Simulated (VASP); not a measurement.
# TiO: band structure with SCAN

Crystal: TiO.

```xyz
2
Lattice="3.0310 0.0000 0.0000 -1.5155 2.6249 0.0000 0.0000 0.0000 3.2377" Properties=species:S:1:pos:R:3 pbc="T T T"
Ti    1.5155    0.8750    0.0000
O     0.0000    0.0000    1.6188
```

```
Program                : VASP 6.6.1
Task                   : band structure
Functional             : SCAN
Potentials or basis    : VASP PAW PBE potentials, release 64 (Ti_sv, O)
Cutoff                 : 520 eV
k mesh                 : 10 × 10 × 8
Occupations            : fermi-dirac, width 0.05 eV
Spin                   : no spin polarisation
Further INCAR settings : ALGO = Normal; EDIFF = 1e-07
```

| Item | Value |
| --- | --- |
| Pressure | -39.8 GPa |
| Band gap on the k mesh | 0.17 eV, direct |
| Band gap along the path | 0.17 eV, direct |

Stress tensor (GPa, compression positive):
```
-32.82   0.00   0.00
  0.00 -32.82   0.00
  0.00   0.00 -53.74
```

Levels at the corners of the path, in eV from the valence-band top:
```tsv
point	band 7	band 8	band 9	band 10	band 11	band 12
Γ	-4.01	-4.01	-2.45	0.93	1.10	1.10
M	-5.19	-4.04	-1.64	1.42	1.59	2.13
M	-5.19	-4.04	-1.64	1.42	1.59	2.13
K	-5.69	-5.17	-0.07	0.61	0.77	1.01
K	-5.69	-5.17	-0.07	0.61	0.77	1.01
Γ	-4.01	-4.01	-2.45	0.93	1.10	1.10
Γ	-4.01	-4.01	-2.45	0.93	1.10	1.10
A	-3.76	-3.76	0.00	0.17	0.17	1.86
A	-3.76	-3.76	0.00	0.17	0.17	1.86
L	-6.17	-4.71	-0.88	1.26	1.91	2.28
L	-6.17	-4.71	-0.88	1.26	1.91	2.28
H	-6.11	-5.09	-0.39	1.39	1.71	2.34
H	-6.11	-5.09	-0.39	1.39	1.71	2.34
A	-3.76	-3.76	0.00	0.17	0.17	1.86
L	-6.17	-4.71	-0.88	1.26	1.91	2.28
M	-5.19	-4.04	-1.64	1.42	1.59	2.13
K	-5.69	-5.17	-0.07	0.61	0.77	1.01
H	-6.11	-5.09	-0.39	1.39	1.71	2.34
```

Wall time 76 s on 1 thread of Intel(R) Xeon(R) 6975P-C (Granite Rapids) (shared host), peak memory 0.17 GiB.

Caveat: the pressure on the cell as given is tens of GPa; the PAW data sets were made with another functional, which shifts forces and pressure a little. SCAN opens gaps a little over a GGA but as a rule still falls short of measured ones.
